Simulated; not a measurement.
LiO:

```
O Li
1.0
     2.53812    0.00000    0.00000
     0.00000    2.53812    0.00000
     0.00000    0.00000    2.53812
O Li
1 1
Direct
  0.00000 0.00000 0.00000
  0.50000 0.50000 0.50000
```

The cell comes from a database or a generator and needn't be the stable form of this composition.

| Property | Result |
| --- | --- |
| Program | unnamed code |
| Task | relaxation of cell and atoms |
| Functional | B3LYP |
| Potentials or basis | built-in PAW |
| Cutoff | 420 eV (not typed: the program's choice for these potentials) |
| k mesh | 5 × 5 × 5 |
| Occupations | fermi-dirac, width 0.05 eV |
| Spin | no spin polarisation |

At the start: volume 8.18 Å³/atom.

How do energy, volume and symmetry change on relaxing?

It ends after 7 steps and the volume is 7.43 Å³/atom (-9.1 %); space group Pm-3m (No. 221, to 0.05 Å).

The path:
| step | energy change (eV) | largest force (eV/Å) | volume (Å³) |
| --- | --- | --- | --- |
| 1 | 0.0000 | 0.0000 | 16.35 |
| 2 | -0.0284 | 0.0000 | 15.70 |
| 3 | -0.0436 | 0.0000 | 14.85 |
| 4 | -0.0433 | 0.0000 | 14.95 |
| 5 | -0.0396 | 0.0000 | 14.95 |
| 6 | -0.0401 | 0.0000 | 14.87 |
| 7 | -0.0401 | 0.0000 | 14.87 |

Final structure:
```xyz
2
Lattice="2.4588 0.0000 0.0000 0.0000 2.4588 0.0000 0.0000 0.0000 2.4588" Properties=species:S:1:pos:R:3 pbc="T T T"
O     0.0000    0.0000    0.0000
Li    1.2294    1.2294    1.2294
```

Caveat: the k mesh is coarse (spacing up to 0.50 Å⁻¹), so the values aren't converged, least of all with exact exchange; the plane-wave basis is chosen anew once the cell has moved, so the energies of steps on either side of that aren't comparable; the pressure holds a Pulay correction of +0.7 GPa for the finite cutoff; an odd number of electrons without spin polarisation forces a metal; a magnetic or distorted state may lie lower; the PAW data sets come from PBE, with cores solved anew for the run's functional, which leaves a small shift of forces and pressure.

Cost: a run of the B3LYP cell relaxation behind this (2 atoms in its input) took 31 s on 2 threads of Intel Xeon Platinum 8259CL (Skylake/Cascade Lake), with a peak memory of 0.54 GiB. Command: `dft run input.yaml --threads 2 --pin off --max-ram 5632MiB --backend cpu --events-out ev --progress --plain --runs-dir out`. The host was shared with other jobs. The program was a development build.
